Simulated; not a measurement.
Relaxed (011) slab cut from HfSi (space group Pnma (No. 62)); the slab's formula is HfSi, its outer planes Si (top) and Hf (bottom):

```xyz
32
Lattice="6.4462 0.0000 0.0000 0.0000 6.8628 0.0000 0.0000 0.0000 26.4286" Properties=species:S:1:pos:R:3 pbc="T T T"
Hf    6.3483    1.2196    7.6350
Hf    3.1252    2.2118    7.6350
Hf    1.0349    4.5688    8.3070
Hf    4.2580    5.7255    8.3070
Si    2.1058    0.2263    8.9895
Si    5.3289    3.2051    8.9895
Si    3.0985    3.7478    9.7543
Si    6.3216    6.5464    9.7543
Hf    4.2017    1.2072   10.5294
Hf    0.9786    2.2242   10.5294
Hf    5.2689    4.6404   11.3099
Hf    2.0458    5.6539   11.3099
Si    6.3889    0.2941   12.1174
Si    3.1658    3.1373   12.1174
Si    0.8911    3.7144   12.8067
Si    4.1142    6.5798   12.8067
Hf    2.0172    1.2094   13.6074
Hf    5.2402    2.2220   13.6074
Hf    3.0724    4.6479   14.3584
Hf    6.2955    5.6464   14.3584
Si    4.1849    0.2892   15.1957
Si    0.9618    3.1422   15.1957
Si    5.1235    3.7326   15.8739
Si    1.9004    6.5617   15.8739
Hf    6.2413    1.2060   16.6547
Hf    3.0182    2.2254   16.6547
Hf    0.9014    4.5978   17.4670
Hf    4.1244    5.6965   17.4670
Si    1.9195    0.2636   18.2490
Si    5.1426    3.1679   18.2490
Si    2.9785    3.7058   18.8900
Si    6.2016    6.5885   18.8900
```

The calculation used DFT r2SCAN, scalar-relativistic, plane waves, PAW. Settings: cutoff 500 eV, Γ-centred mesh 6×5×1 on the computed 32-atom cell, Gaussian smearing of 0.10 eV; no spin polarisation. The cell repeats along c with a dipole correction in the vacuum.

The potential is the smooth part; its values at the atoms depend on the PAW datasets.

**Question.** How does the plane-averaged electrostatic potential energy of an electron run along c, counted from the Fermi level?

**Answer.** z (Å), V (eV) and a bar:
```
     2.64       3.92 ############################
     2.91       3.92 ############################
     3.17       3.92 ############################
     3.44       3.92 ############################
     3.70       3.92 ############################
     3.96       3.91 ###########################
     4.23       3.90 ###########################
     4.49       3.89 ###########################
     4.76       3.86 ###########################
     5.02       3.81 ###########################
     5.29       3.72 ###########################
     5.55       3.56 ###########################
     5.81       3.30 ##########################
     6.08       2.86 #########################
     6.34       2.14 ########################
     6.61       0.95 ######################
     6.87      -1.06 ##################
     7.14      -3.61 #############
     7.40      -5.96 ########
     7.66      -8.19 ###
     7.93      -9.71
     8.19      -9.88
     8.46      -9.71
     8.72      -9.61 #
     8.99      -8.93 ##
     9.25      -8.35 ###
     9.51      -8.06 ####
     9.78      -8.15 ###
    10.04      -8.60 ###
    10.31      -8.43 ###
    10.57      -8.58 ###
    10.84      -9.30 #
    11.10      -9.04 ##
    11.36      -8.26 ###
    11.63      -8.42 ###
    11.89      -8.53 ###
    12.16      -8.35 ###
    12.42      -8.48 ###
    12.69      -8.41 ###
    12.95      -8.53 ###
    13.21      -8.64 ##
    13.48      -8.41 ###
    13.74      -8.99 ##
    14.01      -9.41 #
    14.27      -8.70 ##
    14.54      -8.10 ####
    14.80      -8.31 ###
    15.06      -8.17 ###
    15.33      -8.24 ###
    15.59      -8.44 ###
    15.86      -8.44 ###
    16.12      -8.61 ###
    16.39      -8.31 ###
    16.65      -8.09 ####
    16.91      -8.77 ##
    17.18      -8.77 ##
    17.44      -7.96 ####
    17.71      -7.96 ####
    17.97      -8.22 ###
    18.24      -7.94 ####
    18.50      -7.43 #####
    18.76      -6.05 ########
    19.03      -3.69 ############
    19.29      -1.07 ##################
    19.56       1.57 #######################
    19.82       3.33 ##########################
    20.09       4.24 ############################
    20.35       4.71 #############################
    20.61       4.95 ##############################
    20.88       5.06 ##############################
    21.14       5.12 ##############################
    21.41       5.15 ##############################
    21.67       5.16 ##############################
    21.94       5.16 ##############################
    22.20       5.17 ##############################
    22.46       5.17 ##############################
    22.73       5.17 ##############################
    22.99       5.17 ##############################
    23.26       5.17 ##############################
    23.52       5.17 ##############################
    23.79       5.17 ##############################
```

The vacuum level lies 5.17 eV (top face) and 3.92 eV (bottom face) above the Fermi level.

Spin-orbit coupling is left out, which matters for the bands of heavy elements.

Cost: 1 run of about 3.2 core-hours, on Arm Neoverse V2 (shared hosts).